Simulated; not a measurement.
**CaF2 (P4/mmm), a sublattice moved along a line**

Level of theory: DFT PBE, scalar-relativistic, plane waves, PAW. Cutoff 420 eV, Γ-centred 6×6×8 k-points, Gaussian smearing of 0.05 eV. No spin polarisation. Energies are free energies at this smearing, counted from the undisturbed cell; pressure is positive in compression.

Zero of the scan (relaxed at this level; this form isn't the usual structure):

```
Ca F
1.0
     3.74710    0.00000    0.00000
     0.00000    3.74710    0.00000
     0.00000    0.00000    3.01960
Ca F
1 2
Cartesian
  0.0000 0.0000 1.5098
  0.0000 1.8735 0.0000
  1.8735 0.0000 0.0000
```

Every Ca atom is moved by x along the Cartesian unit vector (0.000, 0.000, 1.000); the cell and all other atoms stay fixed.

```tsv
x (Å)	ΔE (meV/cell)	force along x on the moved atoms (eV/Å)	pressure (GPa)	gap on the mesh (eV)
-0.2000	58.8	0.61	1.6	5.43
-0.1000	14.2	0.29	0.4	5.23
0.0000	0.0	0.00	0.0	5.16
0.0250	0.9	-0.07	0.0	5.16
0.0500	3.5	-0.14	0.1	5.17
0.0750	8.0	-0.21	0.2	5.20
0.1250	22.4	?	0.6	?
0.1500	32.4	?	?	5.31
0.1750	44.6	-0.53	1.2	5.37
```

By symmetry 0.2000 repeats -0.2000, -0.1500 repeats 0.1500, 0.1000 repeats -0.1000, -0.0500 repeats 0.0500 in energy; the slope of the energy along the path changes sign there.

Give the withheld values.

force along x on the moved atoms (eV/Å) at x (Å) = 0.1250: -0.36; gap on the mesh (eV) at x (Å) = 0.1250: 5.27; force along x on the moved atoms (eV/Å) at x (Å) = 0.1500: -0.44; pressure (GPa) at x (Å) = 0.1500: 0.9.

Cost: 9 runs of about 1.2 core-minutes in all, on AMD EPYC 7571 (shared hosts).